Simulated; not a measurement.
The elements of this relaxed crystal are hidden behind letters.

```
lattice vectors (Å)
   2.9833    0.0000    0.0000
  -1.4916    2.5836    0.0000
   0.0000    0.0000    5.5684
fractional positions
X 0.3333 0.6667 0.2500
X 0.6667 0.3333 0.7500
Z 0.0000 0.0000 0.0000
Z 0.0000 0.0000 0.5000
```

All numbers below come from DFT PBE, scalar-relativistic, plane waves, PAW. Plane waves to 420 eV, an 18×18×8 mesh through Γ for the 4-atom cell and 0.10 eV Gaussian smearing; no spin polarisation.

* Space group: P6_3/mmc (No. 194)
* Conventional cell: a = 2.983 Å, c = 5.568 Å
* Volume per atom: 10.73 Å³
* Density: 8.27 g/cm³
* Energy over the elements: −1.11 eV/atom
* Gap on the 18×18×8 mesh of the 4-atom cell: 0 eV (a metal)

Energies are uncorrected and count from the elements' standard states at the same level.

Q: X is a d-block element of period 5 and Z is a p-block element of period 2. Which elements are they?

A: X = Nb, Z = N, so the formula is NbN, here in the anti-nickel arsenide type. Density times volume gives a mean mass of 8.27 × 10.73/1.6605 = 53.4 u per atom, and this set has 53.5 u. Nb has 6 N at 2.21 Å and 6 Nb at 2.98 Å; N has 6 Nb at 2.21 Å. Other sets within the hints have nearly the same mass, so mass alone doesn't settle it; this one was computed.

Symmetry constrained the relaxation, so the result can be a saddle point.

Wall-clock times with 4 atoms in the input, where recorded: PBE single point (2 runs), 1.3 to 3.1 s each; PBE cell relaxation (2 runs), 6.1 to 52 s each. They ran on one thread of Arm Neoverse V1. Launch command: `dft run input.yaml --threads 1 --pin off --max-ram 2560MiB --backend cpu --events-out ev --progress --plain --runs-dir out`. Each time covers all that its run computed. The hosts were shared, and the program was a development build.
